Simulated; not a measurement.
Does relaxation matter for the field gradients of Sr₃ScB₃O₉?

Start: a structure deposited in the COD, atoms as given.

Space group R-3:H (No. 148); a = 12.1350, c = 9.1840 Å, γ = 120.00°.

| site | Wyckoff | site symmetry | x | y | z |
| --- | --- | --- | --- | --- | --- |
| Sr | 18f | 1 | 0.7066 | 0.8032 | 0.6419 |
| Sc7 | 3b | -3. | 0.0000 | 0.0000 | 0.5000 |
| Sc8 | 3a | -3. | 0.0000 | 0.0000 | 0.0000 |
| B | 18f | 1 | 0.1927 | 0.1366 | 0.7661 |
| O15 | 18f | 1 | 0.4888 | 0.7016 | 0.5267 |
| O21 | 18f | 1 | 0.6714 | 0.5970 | 0.5198 |
| O27 | 18f | 1 | 0.0522 | 0.1644 | 0.3809 |

One atom of each set is listed; the run and its k-mesh use a cell of 32 atoms with edges of 7.65, 7.65, 7.65 Å.

The numbers come from a DFT calculation (PBE, plane waves and PAW, scalar-relativistic, 420 eV cutoff, Γ-centred 3×3×3 k-points, Fermi–Dirac smearing 0.02 eV).

The largest force at the start is 0.46 eV/Å. Relaxing the ions at fixed cell moves them by 0.017 Å at most (atom 26, O) and 0.011 Å rms.

```tsv
site	moved (Å)	first shell before	first shell after	V_zz before (10²¹ V/m²)	η before
Sr	0.007	9 O at 2.50–2.86 Å	9 O at 2.50–2.85 Å	-4.42	0.52
Sc7	0.000	6 O at 2.08 Å	6 O at 2.08 Å	1.34	0.00
Sc8	0.000	6 O at 2.14 Å	6 O at 2.14 Å	-1.24	0.00
B	0.011	3 O at 1.36–1.39 Å	3 O at 1.37–1.39 Å	2.58	0.17
O15	0.013	1 B at 1.38 Å, 1 Sc at 2.14 Å, angle 114°; also 1 Sr at 2.52 Å	1 B at 1.39 Å, 1 Sc at 2.14 Å, angle 114°; also 1 Sr at 2.52 Å	-5.77	0.71
O21	0.017	1 B at 1.36 Å	1 B at 1.37 Å	-6.13	0.42
O27	0.009	1 B at 1.39 Å, 1 Sc at 2.08 Å, angle 135°	1 B at 1.39 Å, 1 Sc at 2.08 Å, angle 135°	-5.53	0.77
```

Problem. What are V_zz and η after the relaxation?

Solution. 

```tsv
site	V_zz after	η after	change of V_zz
Sr	-4.41	0.51	+0.01
Sc7	1.33	0.00	-0.01
Sc8	-1.09	0.00	+0.15
B	2.56	0.17	-0.02
O15	-5.83	0.76	-0.06
O21	-6.20	0.45	-0.07
O27	-5.58	0.80	-0.05
```

The largest change of V_zz is on Sc8, from -1.24 to -1.09. In per cent, |V_zz| changes by 0 on Sr, -13 to 0 on Sc, -1 on B, +1 on O (all sites that start above 0.5).

Without spin–orbit coupling (the program notes it for Sr) the gradients can shift by some per cent, and by up to a factor of two, as the program warns.

Of two timed runs behind this (inputs of 32 atoms), the shorter needed 39 s of wall time and the longer 2.3 min, on one thread of Arm Neoverse V2. Launch command: `dft run input.yaml --threads 1 --pin off --max-ram 3072MiB --backend cpu --events-out ev --progress --plain --runs-dir out`. The hosts were shared with other jobs. The program was a development build.
